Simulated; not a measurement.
## Trial structures of InCu2: starts and ends

Level of theory: DFT PBE, scalar-relativistic, plane waves, PAW. Settings: cutoff 420 eV, Γ-centred meshes spaced at most about 0.3 Å⁻¹, and about 0.25 Å⁻¹ or finer for metals (2π included), Gaussian smearing. No spin polarisation in the final relaxations.

Each guess was relaxed in cell and atoms at zero pressure, within the symmetry of its start. All energies are static (0 K, no zero-point motion). Coordination counts all near atoms (those within 1.25 times the shortest distance at each site; a plus sign parts nearer from farther groups; a slash parts the counts of unlike sites).

```csv
guess,made from,start group,V start (Å³/atom),end group,V end (Å³/atom),coordination at the end,gap on mesh (eV),E over the lowest end (meV/atom)
1,random cell,P4mm,17.5,P4/mmm,17.4,"In 8+4, Cu 4+4",0,62
2,random cell,P4/mmm,20.1,P4/mmm,22.6,"In 6, Cu 2/4",0,655
3,a cell as deposited in COD,P6_3/mmc,13.9,P6_3/mmc (Ni2In),15.5,"In 11, Cu 11/14",0,0
4,random cell,P6/mmm,20.3,?,?,?,?,?
```

Guess 4 as it starts:

```xyz
6
Lattice="4.4030 0.0000 0.0000 -2.2015 3.8131 0.0000 0.0000 0.0000 7.2671" Properties=species:S:1:pos:R:3 pbc="T T T"
In    0.0000    0.0000    2.0807
In    0.0000    0.0000    5.1864
Cu    2.2015    0.0000    3.6336
Cu   -1.1008    1.9066    3.6336
Cu    1.1008    1.9066    3.6336
Cu    0.0000    0.0000    0.0000
```

Problem. Fill in the missing row: what does this guess relax into, and where does it rank?

Solution. It ends in space group P6/mmm (No. 191), with a = 4.806 Å, c = 8.175 Å, 27.3 Å³/atom and no gap. It lies 0.40 eV/atom over the lowest end, above guess 1 and below guess 2. Counting all near atoms, this end has In 1+7, Cu 2/4+4 and the lowest (guess 3) has In 11, Cu 11/14.

```cif
data_structure
_symmetry_space_group_name_H-M 'P 1'
_symmetry_Int_Tables_number 1
_cell_length_a 4.8063
_cell_length_b 4.8063
_cell_length_c 8.1749
_cell_angle_alpha 90.000
_cell_angle_beta 90.000
_cell_angle_gamma 120.000
_cell_volume 163.54
loop_
_atom_site_label
_atom_site_type_symbol
_atom_site_fract_x
_atom_site_fract_y
_atom_site_fract_z
_atom_site_occupancy
In1 In 0.00000 0.00000 0.30844 1
In2 In 0.00000 0.00000 0.69156 1
Cu1 Cu 0.50000 0.00000 0.50000 1
Cu2 Cu 0.00000 0.50000 0.50000 1
Cu3 Cu 0.50000 0.50000 0.50000 1
Cu4 Cu 0.00000 0.00000 0.00000 1
```

Energies over the elements count from the elements' standard structures at the same level, with no fitted energy shifts.

Problem. Is the lowest end bound against the elements?

Solution. No: its formation energy is +0.09 eV/atom. It can't be a ground state, since the elements alone are lower.

Cells relaxed within their symmetry can be saddle points. Some structure types and database cells were kept out of the candidates from the start, so a known form may be missing.

Run times: 4 of the runs behind this (PBE cell relaxation; inputs of 3 to 6 atoms) took 72 s to 6.6 min of wall time each, on one thread of Intel Xeon at 2.7 GHz. Launch command: `dft run input.yaml --threads 1 --pin off --max-ram 2560MiB --backend cpu --events-out ev --progress --plain --runs-dir out`. The hosts were shared with other jobs. The program was a development build.
